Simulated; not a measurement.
Theory: DFT PBE, scalar-relativistic, plane waves, PAW. All cells share a 420 eV cutoff and Γ-centred k meshes spaced at most about 0.3 Å⁻¹ (about 0.25 or finer for metals, 2π included). No spin polarisation.

Each guess is relaxed in cell and atoms at zero pressure, on a coarse mesh first where it starts far from rest and then on a converged one. The steps can't lower the symmetry of the start, but it can rise. Energies are static (0 K, no zero-point motion).

This guess for HfC isn't its lowest structure:

```yaml
crystal:
  lattice:
    - [2.99974, 0.00000, 0.00000]
    - [0.00000, 2.99974, 0.00000]
    - [0.00000, 0.00000, 3.85562]
  atoms:
    - { symbol: Hf, position: [0.50000, 0.50000, 0.50000] }
    - { symbol: C, position: [0.00000, 0.00000, 0.00000] }
```

**Question.** Where does the relaxation end?

**Answer.** P4/mmm at 17.3 Å³/atom → Pm-3m (caesium chloride type) at 12.2 Å³/atom. Conventional cell: a = 2.901 Å. Around Hf lie 8 C at 2.51 Å and 6 Hf at 2.90 Å; around C lie 8 Hf at 2.51 Å and 6 C at 2.90 Å.

```cif
data_structure
_symmetry_space_group_name_H-M 'Pm-3m'
_symmetry_Int_Tables_number 221
_cell_length_a 2.9012
_cell_length_b 2.9012
_cell_length_c 2.9012
_cell_angle_alpha 90.000
_cell_angle_beta 90.000
_cell_angle_gamma 90.000
_cell_volume 24.42
loop_
_atom_site_label
_atom_site_type_symbol
_atom_site_symmetry_multiplicity
_atom_site_Wyckoff_symbol
_atom_site_fract_x
_atom_site_fract_y
_atom_site_fract_z
_atom_site_occupancy
Hf1 Hf 1 b 0.50000 0.50000 0.50000 1
C1 C 1 a 0.00000 0.00000 0.00000 1
```

**Question.** Compare it with the lowest HfC structure at this level.

**Answer.** It lies 1.36 eV/atom above the lowest of the 9 forms computed, a structure that the Crystallography Open Database (COD) lists, of the rock salt type. Space group Fm-3m (No. 225), cubic, a = 4.651 Å. Hf is surrounded by 6 C at 2.33 Å; C has 6 Hf at 2.33 Å. That form has 12.6 Å³/atom and no gap on its mesh, nor has the guess's end. Counting C atoms around Hf (those within 1.25 times the shortest such distance or 1.15 times the sum of covalent radii), the guess's end has Hf 8 and the lowest form has Hf 6.

Spin–orbit coupling, which can matter for Hf, is left out. Some types were kept out of the candidates beforehand, so the set may lack a known form.
